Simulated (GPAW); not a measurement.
# HfS2 (P-3m1) in GPAW: notebook, part 2 of 2

GPAW 26.7.0.

## 3. Band structure, PBEint, spin-orbit coupling, no magnetisation

run.py reads:

```python
import numpy as np
from ase.dft.bandgap import bandgap
from ase.io import read, write
from ase.units import GPa
from gpaw import GPAW, PW, setup_paths
from gpaw.spinorbit import soc_eigenstates

setup_paths.insert(0, '.')

atoms = read('HfS2.cif')

calc = GPAW(mode=PW(600),
            xc='GGA_X_PBEINT+GGA_C_PBEINT',
            kpts={'size': (6, 6, 3), 'gamma': True},
            occupations={'name': 'fermi-dirac', 'width': 0.05},
            nbands=24,
            convergence={'density': 1e-05, 'energy': 1e-05},
            maxiter=150,
            txt='gpaw.txt')
atoms.calc = calc
energy = atoms.get_potential_energy()
forces = atoms.get_forces()
stress = atoms.get_stress()
calc.write('gs.gpw')
write('result.traj', atoms)
print(f'Energy: {energy:.6f} eV')
print('Forces (eV/A):')
print(forces.round(4))
print('Stress (GPa):', (stress / GPa).round(3))
print('Fermi level:', round(calc.get_fermi_level(), 4), 'eV')
print(f'Gap: {bandgap(calc)[0]:.4f} eV, direct: {bandgap(calc, direct=True)[0]:.4f} eV')

path = atoms.cell.bandpath('GMKGALHA,LM,KH', npoints=100, eps=1e-4)
bs_calc = calc.fixed_density(kpts=path, symmetry='off', nbands=38,
                             convergence={'bands': 'CBM+6.0', 'eigenstates': 1e-6}, txt='bands.txt')
bs = bs_calc.band_structure()
bs.write('bs.json')
print(f'Gap on the path: {bandgap(bs_calc)[0]:.4f} eV')

soc = soc_eigenstates(bs_calc, theta=0, phi=0)
np.savetxt('soc_bands.dat', soc.eigenvalues(), fmt='%.4f')
mesh = soc_eigenstates('gs.gpw', theta=0, phi=0)
np.savetxt('soc_mesh.dat', mesh.eigenvalues(), fmt='%.4f')
print('Fermi level with spin-orbit coupling:', round(mesh.fermi_level, 4), 'eV')
```

HfS2.cif reads:

```cif
data_HfS2
_cell_length_a 3.63966418
_cell_length_b 3.63966418
_cell_length_c 6.05556247
_cell_angle_alpha 90.00000000
_cell_angle_beta 90.00000000
_cell_angle_gamma 120.00000000
_space_group_name_H-M_alt 'P-3m1'
_space_group_name_Hall '-P 3 2"'
_space_group_IT_number 164
loop_
_space_group_symop_operation_xyz
'x,y,z'
'-x,-y,-z'
'-y,x-y,z'
'y,-x+y,-z'
'-x+y,-x,z'
'x-y,x,-z'
'y,x,-z'
'-y,-x,z'
'x-y,-y,-z'
'-x+y,y,z'
'-x,-x+y,-z'
'x,x-y,z'
loop_
_atom_site_label
_atom_site_type_symbol
_atom_site_symmetry_multiplicity
_atom_site_Wyckoff_symbol
_atom_site_fract_x
_atom_site_fract_y
_atom_site_fract_z
_atom_site_occupancy
Hf1 Hf 1 a 0.0000000000 0.0000000000 0.0000000000 1
S1 S 2 d 0.3333333333 0.6666666667 0.2360479500 1
```

Potentials or basis: PAW data sets generated in the run's folder for this functional, pw.

The run is started by

```bash
$ gpaw-setup -f GGA_X_PBEINT+GGA_C_PBEINT Hf S
$ OMP_NUM_THREADS=1 python run.py
```

gpaw.txt:

```text
__  _  _
 | _ |_)|_||  |
 |__||  | ||/\| - 26.7.0

Input parameters:
  mode=PW(ecut=600.0),
  convergence={'density': 1e-05, 'energy': 1e-05},
  kpts=MonkhorstPack(size=(6, 6, 3), gamma=True),
  maxiter=150,
  nbands=24,
  occupations=Occupations(name='fermi-dirac', width=0.05),
  xc=XC(name='GGA_X_PBEINT+GGA_C_PBEINT')

Diagonalizing LCAO Hamiltonian
Converting LCAO to pw mode

            S

        S

       Hf

Atoms  # Å, Bohr magnetons
|   | symbol |         x |        y |        z |    initial magnetic moments |
|---|--------|-----------|----------|----------|-----------------------------|
| 0 |     Hf |  0.000000 | 0.000000 | 0.000000 | ( 0.0000,  0.0000,  0.0000) |
| 1 |      S | -0.000000 | 2.101361 | 1.429403 | ( 0.0000,  0.0000,  0.0000) |
| 2 |      S |  1.819832 | 1.050681 | 4.626159 | ( 0.0000,  0.0000,  0.0000) |

Unit cell  # Å
| periodic |         x |        y |        z |  lengths |     angles |
|----------|-----------|----------|----------|----------|------------|
|      yes |  3.639664 | 0.000000 | 0.000000 | 3.639664 |  90.000000 |
|      yes | -1.819832 | 3.152042 | 0.000000 | 3.639664 |  90.000000 |
|      yes |  0.000000 | 0.000000 | 6.055562 | 6.055562 | 120.000000 |

Number of symmetries: 12
Symmetry operations  # r_c * U_cc + t_c -> r_c
|    | kind |            matrix            |
|----|------|------------------------------|
|  0 |  σ   |  1, 1, 0,  0,-1, 0,  0, 0, 1 |
|  1 |  S6  |  1, 1, 0, -1, 0, 0,  0, 0,-1 |
|  2 |  E   |  1, 0, 0,  0, 1, 0,  0, 0, 1 |
|  3 |  C2  |  1, 0, 0, -1,-1, 0,  0, 0,-1 |
|  4 |  C2  |  0, 1, 0,  1, 0, 0,  0, 0,-1 |
|  5 |  C3  |  0, 1, 0, -1,-1, 0,  0, 0, 1 |
|  6 |  S6  |  0,-1, 0,  1, 1, 0,  0, 0,-1 |
|  7 |  σ   |  0,-1, 0, -1, 0, 0,  0, 0, 1 |
|  8 |  σ   | -1, 0, 0,  1, 1, 0,  0, 0, 1 |
|  9 |  i   | -1, 0, 0,  0,-1, 0,  0, 0,-1 |
| 10 |  C3  | -1,-1, 0,  1, 0, 0,  0, 0, 1 |
| 11 |  C2  | -1,-1, 0,  0, 1, 0,  0, 0,-1 |

BZ-sampling:
  Number of BZ points: 108
  Number of IBZ points: 17

  Monkhorst-Pack size: [6, 6, 3]
  Monkhorst-Pack shift: [0.08333333333333333, 0.08333333333333333, 0.0]

K-points  # in reciprocal-cell coordinates
|     |                                coordinates |     weight |
|-----|--------------------------------------------|------------|
|   0 | (  0.00000000,   0.00000000,   0.00000000) | 0.00925926 |
|   1 | (  0.00000000,   0.00000000,   0.33333333) | 0.01851852 |
|   2 | (  0.16666667,   0.00000000,  -0.33333333) | 0.05555556 |
|   3 | (  0.16666667,   0.00000000,   0.00000000) | 0.05555556 |
|   4 | (  0.16666667,   0.00000000,   0.33333333) | 0.05555556 |
|   5 | (  0.33333333,  -0.16666667,   0.00000000) | 0.05555556 |
|   6 | (  0.33333333,  -0.16666667,   0.33333333) | 0.11111111 |
|   7 | (  0.33333333,   0.00000000,  -0.33333333) | 0.05555556 |
|   8 | (  0.33333333,   0.00000000,   0.00000000) | 0.05555556 |
|   9 | (  0.33333333,   0.00000000,   0.33333333) | 0.05555556 |
| ... |                                            |            |
|  16 | (  0.50000000,   0.50000000,   0.33333333) | 0.05555556 |

Plane wave coefficients: 2331
Cutoff: 600.0 eV

Spin-components: 1 (collinear spins)
Bands:           24
Projectors:      16
Spin-degeneracy: 2
Datatype:        complex128

Parallelization:
  kpt:    1
  domain: 1
  band:   1

Density:
  Valence electrons: 24.0
  Components: 1
  Grid points: [21 21 35]
  Charge: 0.0  # |e|

Potential:
  Grid points: [21 21 35]

species:
  Hf:
    name:    Hafnium
    Z:       72.0
    valence: 12
    core:    60
    charge:  0.0  # [|e|]
    compensation charges:
      type: gauss
      rc: 0.41  # [Å]
      lmax: 2
    cutoffs:
      filter: 2.36  # [Å]
      core: 4.02  # [Å]
    projectors
    | kind |    occ | energy [eV] | rcut [Å] |
    |------|--------|-------------|----------|
    |   5s |  2.000 |     -66.831 |    1.397 |
    |   6s |  2.000 |      -5.063 |    1.397 |
    |   5p |  6.000 |     -35.591 |    1.307 |
    |   6p |  0.000 |      -1.357 |    1.307 |
    |   5d |  2.000 |      -2.670 |    1.334 |
    |    d |        |      24.541 |    1.334 |

    Using partial waves for Hf as LCAO basis

  S:
    name:    Sulfur
    Z:       16.0
    valence: 6
    core:    10
    charge:  0.0  # [|e|]
    compensation charges:
      type: gauss
      rc: 0.24  # [Å]
      lmax: 2
    cutoffs:
      filter: 1.77  # [Å]
      core: 1.66  # [Å]
    projectors
    | kind |    occ | energy [eV] | rcut [Å] |
    |------|--------|-------------|----------|
    |   3s |  2.000 |     -17.162 |    0.974 |
    |   3p |  4.000 |      -6.943 |    0.979 |
    |    s |        |      10.049 |    0.974 |
    |    p |        |      20.268 |    0.979 |
    |    d |        |       0.000 |    0.900 |

    Using partial waves for S as LCAO basis

Reference energy: -431448.774146  # eV

eigensolver:
  PPCG
  Converge bands: occupied
  niter=2

density mixing:
  MSR1-Mixer
  Pratt-step length: 0.05
  Maximum mixing coefficient: 0.75
  Old densities: 10
  SVD Regularization: 0.005
  Good broyden scale: 1.0
  Trust region scale: 1.0
  Backstep threshold: 4.0
  History deletion threshold: 6.0
  Fourier metric: weight=20.0, sigma=0.015

occupation numbers:
  Fermi-Dirac:
    width: 0.0500  # eV

poisson solver:
  ecut: 4800.0  # eV

xc functional:
  name: GGA_X_PBEINT+GGA_C_PBEINT with 2 nearest neighbor stencil

convergence criteria:
- Maximum integral of absolute [dens]ity change: 1e-05 electrons / valence electron
- Maximum [total energy] change in last 3 cyles: 1e-05 eV / valence electron
- Maximum integral of absolute [eigenst]ate change: 4e-08 eV^2 / valence electron
maximum number of iterations: 150

SCF iterations
|iter     | |      energy | eigst |  dens |
|---------|-|-------------|-------|-------|
|iter:   1| |  -21.845925 | -0.03 |       |
|iter:   2| |  -21.674947 | -1.89 | -1.03 |
|iter:   3| |  -21.079393 | -1.32 | -1.08 |
|iter:   4| |  -21.072434 | -2.51 | -1.59 |
|iter:   5| |  -21.065893 | -3.32 | -1.84 |
|iter:   6| |  -21.065197 | -3.76 | -2.10 |
|iter:   7| |  -21.065204 | -5.56 | -3.33 |
|iter:   8| |  -21.065206c| -6.92 | -3.76 |
|iter:   9| |  -21.065206c| -8.13c| -4.56 |
|iter:  10| |  -21.065206c| -9.10c| -5.46c|

Converged in 10 steps
Energy contributions relative to reference atoms: (reference = -431448.774146)

Energy contributions:
  Kinetic:          19.333856
  Coulomb:         -22.123181
  Zero:             -0.220636
  External:          0.000000
  Xc:              -18.055245
  Entropy:          -0.000001
  Spinorbit:         0.000000
  ----------------------------
  Free energy:     -21.065206
  Extrapolated:    -21.065206

dipole moment: (-6.612383, -11.452984, -22.002964)  # |e|*Ang

Fermi level: 5.388
Eigenvalues  # (at kpt = [0.000, 0.000, 0.000])
| band index |      eig [eV] | occ [0-2] |
|------------|---------------|-----------|
|          0 |       -57.040 |     2.000 |
|        ... |               |           |
|          4 |        -8.184 |     2.000 |
|          5 |        -6.520 |     2.000 |
|          6 |         0.236 |     2.000 |
|          7 |         2.052 |     2.000 |
|          8 |         2.052 |     2.000 |
|          9 |         4.746 |     2.000 |
[... 8 lines left out ...]
|         18 |        10.584 |     0.000 |
|         19 |        14.334 |     0.000 |
|        ... |               |           |
|         23 |        18.883 |     0.000 |

Gap: 1.214 eV
Transition (v -> c):
  (s=0, k=0, n=11, [0.00, 0.00, 0.00]) -> (s=0, k=16, n=12, [0.50, 0.50, 0.33])
Direct/indirect transitions are different
Direct gap: 1.923 eV
Transition at: (s=0, k=7, n=11, [0.33, 0.00, -0.33])

Forces  # eV/Ang
|        x |       y |        z |
|----------|---------|----------|
|  0.00000 | 0.00000 |  0.00000 |  # Hf   0
| -0.00000 | 0.00000 |  0.08005 |  # S    1
| -0.00000 | 0.00000 | -0.08005 |  # S    2

Stress tensor  # eV/Ang^3
|         x |         y |         z |
|-----------|-----------|-----------|
|  0.003355 | -0.000000 |  0.000000 |
| -0.000000 |  0.003355 | -0.000000 |
|  0.000000 | -0.000000 | -0.006533 |

# Writing to gs.gpw (mode='')
```

What came out:

```
Free energy             : -21.0652 eV
Pressure                : 0.0 GPa
Largest force           : 0.080 eV/Å
Band gap on the k mesh  : 1.12 eV, indirect (least direct gap 1.86 eV)
Band gap along the path : 1.06 eV, indirect (least direct gap 1.86 eV)
```

Forces in eV/Å, atoms in the order of the input:
```
Hf   0.000  0.000  0.000
S    0.000  0.000  0.080
S    0.000  0.000 -0.080
```

Levels at the corners of the path, in eV from the valence-band top:
```
point  band 21  band 22  band 23  band 24  band 25  band 26  band 27  band 28
    Γ    -0.06    -0.06     0.00     0.00     1.86     1.86     1.91     1.91
    M    -1.82    -1.82    -1.24    -1.24     1.21     1.21     3.80     3.80
    K    -2.06    -2.06    -1.64    -1.64     2.49     2.49     3.51     3.51
    Γ    -0.06    -0.06     0.00     0.00     1.86     1.86     1.91     1.91
    A    -0.25    -0.25    -0.09    -0.09     1.85     1.85     1.88     1.88
    L    -1.18    -1.18    -0.87    -0.87     1.06     1.06     3.82     3.82
    H    -1.82    -1.82    -1.81    -1.81     2.64     2.64     3.23     3.23
    A    -0.25    -0.25    -0.09    -0.09     1.85     1.85     1.88     1.88
    L    -1.18    -1.18    -0.87    -0.87     1.06     1.06     3.82     3.82
    M    -1.82    -1.82    -1.24    -1.24     1.21     1.21     3.80     3.80
    K    -2.06    -2.06    -1.64    -1.64     2.49     2.49     3.51     3.51
    H    -1.82    -1.82    -1.81    -1.81     2.64     2.64     3.23     3.23
```

Caveat: spin-orbit coupling was added after a scalar SCF, so levels and gaps hold it while energy, forces, pressure and moments don't; this program's spin-orbit splittings come out too wide for heavy elements.

## 4. Band structure, BLYP, spin-orbit coupling, no magnetisation

Changes to run.py since step 3:

```diff
@@ -9,6 +9,6 @@
 
-atoms = read('HfS2.cif')
+atoms = read('POSCAR')
 
 calc = GPAW(mode=PW(600),
-            xc='GGA_X_PBEINT+GGA_C_PBEINT',
+            xc='BLYP',
             kpts={'size': (6, 6, 3), 'gamma': True},
@@ -17,2 +17,3 @@
             convergence={'density': 1e-05, 'energy': 1e-05},
+            eigensolver='davidson',
             maxiter=150,
@@ -32,3 +33,3 @@
 
-path = atoms.cell.bandpath('GMKGALHA,LM,KH', npoints=100, eps=1e-4)
+path = atoms.cell.bandpath('GMKGALHA,LM,KH', npoints=80, eps=1e-4)
 bs_calc = calc.fixed_density(kpts=path, symmetry='off', nbands=38,
```

POSCAR reads:

```
HfS2
1.0
    3.6396641800      0.0000000000      0.0000000000
   -1.8198320900      3.1520416411      0.0000000000
    0.0000000000      0.0000000000      6.0555624700
Hf S
1 2
Direct
    0.0000000000      0.0000000000      0.0000000000
    0.3333333333      0.6666666667      0.2360479500
    0.6666666667      0.3333333333      0.7639520500
```

The run is started by

```bash
$ gpaw-setup -f BLYP Hf S
$ OMP_NUM_THREADS=1 python run.py
```

Results (log left out):

```
Free energy             : -18.3725 eV
Pressure                : 5.4 GPa
Largest force           : 0.403 eV/Å
Band gap on the k mesh  : 1.21 eV, indirect (least direct gap 1.89 eV)
Band gap along the path : 1.16 eV, indirect (least direct gap 1.89 eV)
```

Forces on the atoms (eV/Å):
```
Hf   0.000  0.000  0.000
S    0.000  0.000  0.403
S    0.000  0.000 -0.403
```

Stress tensor (GPa, compression positive):
```
5.80 0.00 0.00
0.00 5.80 0.00
0.00 0.00 4.67
```

Levels at the corners of the path, in eV from the valence-band top:
| point | band 20 | band 21 | band 22 | band 23 | band 24 | band 25 | band 26 | band 27 | band 28 | band 29 |
| --- | --- | --- | --- | --- | --- | --- | --- | --- | --- | --- |
| Γ | -0.23 | -0.05 | -0.05 | 0.00 | 0.00 | 1.89 | 1.89 | 1.94 | 1.94 | 2.67 |
| M | -2.39 | -1.75 | -1.75 | -1.20 | -1.20 | 1.31 | 1.31 | 3.76 | 3.76 | 4.06 |
| K | -2.07 | -2.00 | -2.00 | -1.57 | -1.57 | 2.54 | 2.54 | 3.50 | 3.50 | 3.78 |
| Γ | -0.23 | -0.05 | -0.05 | 0.00 | 0.00 | 1.89 | 1.89 | 1.94 | 1.94 | 2.67 |
| A | -1.64 | -0.25 | -0.25 | -0.09 | -0.09 | 1.89 | 1.89 | 1.91 | 1.91 | 2.93 |
| L | -2.29 | -1.13 | -1.13 | -0.82 | -0.82 | 1.16 | 1.16 | 3.77 | 3.77 | 4.07 |
| H | -1.98 | -1.79 | -1.79 | -1.78 | -1.78 | 2.67 | 2.67 | 3.25 | 3.25 | 3.50 |
| A | -1.64 | -0.25 | -0.25 | -0.09 | -0.09 | 1.89 | 1.89 | 1.91 | 1.91 | 2.93 |
| L | -2.29 | -1.13 | -1.13 | -0.82 | -0.82 | 1.16 | 1.16 | 3.77 | 3.77 | 4.07 |
| M | -2.39 | -1.75 | -1.75 | -1.20 | -1.20 | 1.31 | 1.31 | 3.76 | 3.76 | 4.06 |
| K | -2.07 | -2.00 | -2.00 | -1.57 | -1.57 | 2.54 | 2.54 | 3.50 | 3.50 | 3.78 |
| H | -1.98 | -1.79 | -1.79 | -1.78 | -1.78 | 2.67 | 2.67 | 3.25 | 3.25 | 3.50 |

Caveat: spin-orbit coupling was added after a scalar SCF, so levels and gaps hold it while energy, forces, pressure and moments don't; this program's spin-orbit splittings come out too wide for heavy elements; this functional lacks dispersion, which binds the layers, so the pressure and a relaxed spacing across them are unreliable.

## 5. Summary

| task | level | potentials or basis | spin | band path | band points | spin axis theta (degrees) | spin axis phi (degrees) | soc after scf | gap on the mesh (eV) | pressure (GPa) | largest force (eV/Å) |
| --- | --- | --- | --- | --- | --- | --- | --- | --- | --- | --- | --- |
| equation of state | vdW-DF2 | GPAW PAW data sets (gpaw-data 1.2.1), pw | off | - | - | - | - | - | - | - | - |
| band structure | PBEint | PAW data sets generated in the run's folder for this functional, pw | SOC, no magnetisation | GMKGALHA,LM,KH | 100 | 0 | 0 | second variation | 1.12 | 0.0 | 0.08 |
| band structure | BLYP | PAW data sets generated in the run's folder for this functional, pw | SOC, no magnetisation | GMKGALHA,LM,KH | 80 | 0 | 0 | second variation | 1.21 | 5.4 | 0.40 |

Alike in all rows: cell as given; k mesh 6 × 6 × 3; cutoff (eV) 600; smearing fermi-dirac 0.05 eV.

Caveats: spin-orbit coupling was added after a scalar SCF, so levels and gaps hold it while energy, forces, pressure and moments don't (some runs); this program's spin-orbit splittings come out too wide for heavy elements (some runs); the PAW data sets were made with another functional, which shifts forces and pressure a little (some runs); this functional lacks dispersion, which binds the layers, so the pressure and a relaxed spacing across them are unreliable (some runs).

Total energies depend on the potentials used, so only differences within one code and one set of settings carry meaning.

## 6. Against experiment

Step 3. A measured gap of HfS2 is 1.96 eV (indirect; quoted in “Stress-Tuned Optical Transitions in Layered 1T-MX2 (M= Hf, Zr, Sn; X= S, Se) Crystals”, 2022, arxiv:2210.12074); the calculated 1.06 eV misses it by -0.90 eV. The value is that of PBEint, without temperature or zero-point motion. The cell is a database's relaxed one, not the measured one, which moves gaps too.

Step 4. Against the measured gap of HfS2, 1.96 eV (indirect; quoted in “Stress-Tuned Optical Transitions in Layered 1T-MX2 (M= Hf, Zr, Sn; X= S, Se) Crystals”, 2022, arxiv:2210.12074), the calculated 1.16 eV is off by -0.80 eV. The value is that of BLYP, without temperature or zero-point motion. Semilocal functionals fall short of measured gaps as a rule. The cell is a database's relaxed one, not the measured one, which moves gaps too.
